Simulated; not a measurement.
**Energy landscape near a NbInS2 structure**

Theory: DFT PBEsol, scalar-relativistic, plane waves, PAW.

Cutoff 420 eV; k points 15×15×6 on the computed 4-atom cell (Γ-centred); Gaussian smearing, width 0.10 eV; no spin polarisation.

Reference cell:

```
Nb In S
1.0
     3.33886    0.00000    0.00000
    -1.66943    2.89154    0.00000
     0.00000    0.00000    8.74561
Nb In S
1 1 2
Direct
  0.66667 0.33333 0.50000
  0.33333 0.66667 0.00000
  0.33333 0.66667 0.67895
  0.33333 0.66667 0.32105
```

Each variant moves atoms of this cell by the vectors given, if any (Å), and then applies a symmetric strain (tensor components, Cartesian axes). The reference cell isn't relaxed at this level. Energies are per atom at zero smearing, counted from the lowest variant. Pressure is positive in compression.

1. strain (xx yy zz yz xz xy, %) 0.97 0.97 -5.03 0.00 0.00 0.00; moves: S3 (0.000, 0.000, 0.212); S4 (0.000, 0.000, -0.212)
2. strain (xx yy zz yz xz xy, %) 1.01 1.01 -7.99 0.00 0.00 0.00; moves: S3 (0.000, 0.000, -0.212); S4 (0.000, 0.000, 0.212)
3. strain (xx yy zz yz xz xy, %) 4.26 4.26 -4.74 0.00 0.00 0.00; moves: S3 (0.000, 0.000, 0.141); S4 (0.000, 0.000, -0.141)
4. strain (xx yy zz yz xz xy, %) 0.96 0.96 9.96 0.00 0.00 0.00; moves: S3 (0.000, 0.000, -0.141); S4 (0.000, 0.000, 0.141)
5. strain (xx yy zz yz xz xy, %) 2.30 2.30 -6.70 0.00 0.00 0.00; moves: S3 (0.000, 0.000, 0.212); S4 (0.000, 0.000, -0.212)

```csv
result,ΔE (meV/atom),P (GPa),largest force (eV/Å)
A,273.2,16.29,5.57
B,74.8,-7.22,2.92
C,109.9,-6.78,3.06
D,0.0,-5.91,0.20
E,85.3,-9.66,2.31
```

(1) Which variant gave which result?

Answers

(1) A is 2, B is 1, C is 5, D is 4, E is 3.

Time and hardware: 5 timed runs behind this (PBEsol single point; inputs of 4 atoms) took 14 to 20 s of wall time each (median 14 s), on one thread (processor not recorded). The program was a development build.
